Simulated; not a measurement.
The system is TaS2.

```
Ta S
1.0
     3.33852    0.00000    0.00000
    -1.66926    2.89124    0.00000
     0.00000    0.00000   12.55107
Ta S
2 4
Direct
  0.00000 0.00000 0.75000
  0.00000 0.00000 0.25000
  0.33333 0.66667 0.37347
  0.66667 0.33333 0.87347
  0.66667 0.33333 0.62653
  0.33333 0.66667 0.12653
```

The cell is a database's computed one.

Below is the output of the program for this cell. Logs are shortened: lines on timing, memory, paths and dates and some standing lists are left out, and cuts for length are marked.

```text
Warning: RAYON_NUM_THREADS=2 ignored (pool sized by the plan → 2); use --threads N
scf.n_extra_bands = 15 over 25 filled bands (N_el = 50.0): the run solves 40 bands
Engine: dft, x86_64-unknown-linux-gnu
Pseudopotentials: kind: paw
Pseudopotential: Ta, paw, valence charge 13, recommended cutoff 420 eV (normal), Ta.paw
Pseudopotential: S, paw, valence charge 6, recommended cutoff 420 eV (normal), S.paw
Functional definition: revPBE
  parameter kappa = 1.245
  parameter beta = 0.06672455060314922
  exchange = pbe_x(kappa = kappa, mu = beta*pi^2/3)
  correlation = pbe_c(beta = beta)
Crystal: 6 atoms, lattice volume = 121.149 Å³
Basis set: ecut = 420 eV, 2393 PW (Γ), exchange–correlation on 48×48×180 points (8 copies of the dense FFT grid, shifted against one another)
Bands: 40, of which v1, the nominal top of the filled ones, is band 25 counted from 1 (24 counted from 0)
Symmetry: 24 space group operations
Space group: P63/mmc (ITA 194), of the structure as read, at distance tolerance 4.9e-5 Å
k-points: 24 of 243
Non-local potential: Ta, projectors of the file, l = 0: 3, l = 1: 2, l = 2: 2, l = 3: 1
Non-local potential: S, projectors of the file, l = 0: 2, l = 1: 2, l = 2: 2
PAW form: soft (Blöchl's): semilocal exchange-correlation on the pseudo side does not see the compensation charge
PAW frozen core: Ta, regenerated for the run's functional, and the local potential with it (the file was generated under x = pbe(κ = 0.804, μ = 0.2195149727645171), c = pbe(β = 0.06672455060314922))
PAW frozen core: S, regenerated for the run's functional, and the local potential with it (the file was generated under x = pbe(κ = 0.804, μ = 0.2195149727645171), c = pbe(β = 0.06672455060314922))
[... 14 lines left out ...]
NSCF: frozen V_eff on 129 k-points
SCF converged after 6 iterations
Free energy (F): -23506.824673 eV
Harris-Foulkes:  -23506.824673 eV  (|F-HF|=3.33e-8)
Internal energy: -23506.787449 eV  (E = F + TS)
E sigma→0 (E₀):  -23506.806061 eV
Entropy (-TS):   -0.037224 eV (-6.204 meV/atom)
Fermi energy:    9.063115 eV
--- Per-component energies (eV) ---
  E_band       = -409.547580
  E_kinetic    = 1160.707664
  E_local      = -3107.773168  (includes V_loc(G=0)·N_el)
  E_nonlocal   = 139.673531
  E_hartree    = 1200.350753
  E_xc         = -827.598496
  E_vxc        = -759.023792  (∫ρ·V_xc dr)
  E_paw        = -19221.093760  (= ΣΔE_a)
  E_vpaw       = -243.844061  (= ΣTr[D̂ρ^β])
  E_aug_tail   = 0.000296  (compensation charges beyond the density's cutoff)
  E_ewald      = -2850.905669
  E_core_change = -0.148600  (= ΣΔE_core)
  E_smearing   = -0.037224  (= −TS)
  E_closure    = -0.000000  (closes the sum)
  Σ components = -23506.824673   (vs F -23506.824673, Δ=0.00e0)
--- Forces (eV/Å), atoms counted from 1 ---
  atom   1  Ta     0.00000000    -0.00000000     0.00000000
  atom   2  Ta     0.00000000     0.00000000     0.00000000
  atom   3  S      0.00000000     0.00000000     0.26145814
  atom   4  S      0.00000000    -0.00000000     0.26145814
  atom   5  S     -0.00000000    -0.00000000    -0.26145814
  atom   6  S     -0.00000000     0.00000000    -0.26145814
  max |Σ_I F_I| component: 1.11e-16 eV/Å
--- Stress (GPa, compression-positive) ---
        2.631343       0.000000       0.000000
        0.000000       2.631343       0.000000
        0.000000       0.000000       4.597944
  P = ⅓ Tr σ = 3.2869 GPa (32.869 kbar)
--- Band table (eV; the first three rows and the last of 24) ---
  k-point 0: bands = ["-58.9398", "-58.9398", "-25.4530", "-25.4529", "-25.3407", "-25.3407", "-25.3407", "-25.3407", "-5.1029", "-4.9404", "-3.5864", "-3.2794", "3.0501", "3.9068", "6.5293", "6.5293", "6.5519", "6.5519", "6.7553", "7.6672", "7.6672", "7.6885", "7.6885", "8.5828", "9.8185", "10.6814", "12.2343", "12.2343", "12.3623", "12.3623", "12.3883", "12.3883", "12.4603", "12.4603", "13.6931", "13.9613", "17.0441", "17.3336", "18.0872", "19.2575"]
  k-point 1: bands = ["-58.9398", "-58.9398", "-25.4530", "-25.4530", "-25.3407", "-25.3407", "-25.3407", "-25.3407", "-5.0669", "-4.9863", "-3.5057", "-3.3530", "3.2289", "3.6462", "6.5348", "6.5348", "6.5461", "6.5461", "7.1714", "7.6727", "7.6727", "7.6833", "7.6833", "8.0216", "10.1770", "10.5556", "12.2518", "12.2518", "12.3033", "12.3033", "12.4335", "12.4335", "12.4570", "12.4570", "13.7643", "13.8988", "17.0936", "17.2392", "18.3655", "19.0523"]
  k-point 2: bands = ["-58.9382", "-58.9382", "-25.4463", "-25.4463", "-25.3760", "-25.3760", "-25.3488", "-25.3488", "-4.9330", "-4.7720", "-3.5289", "-3.2387", "3.2571", "4.1059", "6.0297", "6.0658", "6.4173", "6.6757", "6.7071", "7.1613", "7.3916", "7.4374", "7.7050", "8.6376", "9.7167", "10.2413", "12.0887", "12.2433", "12.2531", "12.3426", "12.3866", "12.5293", "12.5867", "12.7237", "14.5191", "14.7862", "17.8084", "18.0198", "18.1132", "18.5878"]
  k-point 23: bands = ["-58.9248", "-58.9248", "-25.5642", "-25.5642", "-25.5276", "-25.5276", "-25.3885", "-25.3885", "-3.0894", "-3.0894", "-2.8488", "-2.8488", "4.0580", "4.0580", "4.2972", "4.3927", "5.0861", "5.0861", "5.5514", "5.5514", "6.2299", "6.4078", "7.2787", "7.2787", "9.7554", "9.7554", "11.3810", "11.3955", "13.2120", "13.2120", "14.0362", "14.0362", "14.8955", "14.8955", "15.6803", "16.3819", "16.4839", "16.4839", "18.5197", "19.5058"]
```

What input gives this log?

Band structure with revPBE, no spin polarisation. The files as run (others can give the same):

input.yaml
```yaml
crystal:
  lattice:
    - [3.3385202152, 0.0, 0.0]
    - [-1.6692601076, 2.8912433174, 0.0]
    - [0.0, 0.0, 12.55107349]
  atoms:
    - { symbol: Ta, position: [0.0, 0.0, 0.75] }
    - { symbol: Ta, position: [0.0, 0.0, 0.25] }
    - { symbol: S, position: [0.3333333333, 0.6666666667, 0.37346722] }
    - { symbol: S, position: [0.6666666667, 0.3333333333, 0.87346722] }
    - { symbol: S, position: [0.6666666667, 0.3333333333, 0.62653278] }
    - { symbol: S, position: [0.3333333333, 0.6666666667, 0.12653278] }
hamiltonian:
  xc: revpbe
  pseudopotentials: { kind: paw }
kpoints:
  mp_grid: { grid: [9, 9, 3] }
  band_path:
    path:
      - [[0.0, 0.0, 0.0], [0.5, 0.0, 0.0], [0.3333333333, 0.3333333333, 0.0], [0.0, 0.0, 0.0], [0.0, 0.0, 0.5], [0.5, 0.0, 0.5], [0.3333333333, 0.3333333333, 0.5], [0.0, 0.0, 0.5]]
      - [[0.5, 0.0, 0.5], [0.5, 0.0, 0.0]]
      - [[0.3333333333, 0.3333333333, 0.0], [0.3333333333, 0.3333333333, 0.5]]
    npoints: 14
scf:
  occupations: { method: fermi_dirac, width: 0.05 }
  n_extra_bands: 15
output:
  forces: true
  stress: true
  eigenvalues: true
  fatbands: true
```

Potentials or basis: built-in PAW.
Launch:
```console
$ dft run input.yaml --threads 2 --pin off --max-ram 5632MiB --backend cpu --events-out ev --progress --plain --runs-dir out
```

Caveat: spin-orbit coupling is left out, which moves the levels of the heavy elements; this functional lacks dispersion, which binds the layers, so the pressure and a relaxed spacing across them are unreliable; the PAW data sets come from PBE, with cores solved anew for the run's functional, which leaves a small shift of forces and pressure.

Run time: the revPBE band structure behind this (6 atoms in its input) took 27 s of wall time on 2 threads of Intel Xeon at 2.5 GHz (Skylake/Cascade Lake), with a peak memory of 0.57 GiB. The host was shared, so the time is rough. The program was a development build.
